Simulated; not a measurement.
A run of the program:

input.yaml

```yaml
crystal:
  lattice:
    - [-1.83855, 1.83855, 3.0941]
    - [1.83855, -1.83855, 3.0941]
    - [1.83855, 1.83855, -3.0941]
  atoms:
    - { symbol: "Y", position: [0.0, 0.0, 0.0] }
    - { symbol: C, position: [0.6049, 0.6049, 0.0] }
    - { symbol: C, position: [0.3951, 0.3951, 0.0] }
hamiltonian:
  xc: r2scan
  pseudopotentials: { kind: paw_fr }
magnetization:
  noncollinear: true
  spin_orbit: true
kpoints:
  mp_grid: { grid: [10, 10, 10] }
  band_path:
    path:
      - [[0.0, 0.0, 0.0], [0.0, 0.0, 0.5], [-0.1765436914, 0.1765436914, 0.5], [-0.3382718457, 0.3382718457, 0.3382718457], [0.0, 0.0, 0.0], [0.5, 0.5, -0.5], [0.3382718457, 0.6617281543, -0.3382718457], [0.0, 0.5, 0.0], [0.25, 0.25, 0.25], [0.5, 0.5, -0.1765436914], [0.5, 0.5, -0.5]]
      - [[0.0, 0.0, 0.5], [0.25, 0.25, 0.25]]
    npoints: 14
scf:
  occupations: { method: fermi_dirac, width: 0.05 }
  n_extra_bands: 7
output:
  forces: true
  stress: true
  eigenvalues: true
  fatbands: false
```

Potentials or basis: built-in PAW.

Launch:

```sh
$ dft run input.yaml --threads 2 --pin off --max-ram 5632MiB --backend cpu --events-out ev --progress --plain --runs-dir out
```

Hardware: 2 threads of Arm Neoverse V2, with other jobs on the host.

Problem. Estimate the wall time of this run.

Solution. Run time: 38 s on 2 threads of Arm Neoverse V2, on a shared host, peak memory 0.67 GiB. Counts: scf iterations 8, plane waves 1047, k points 102, bands 26.
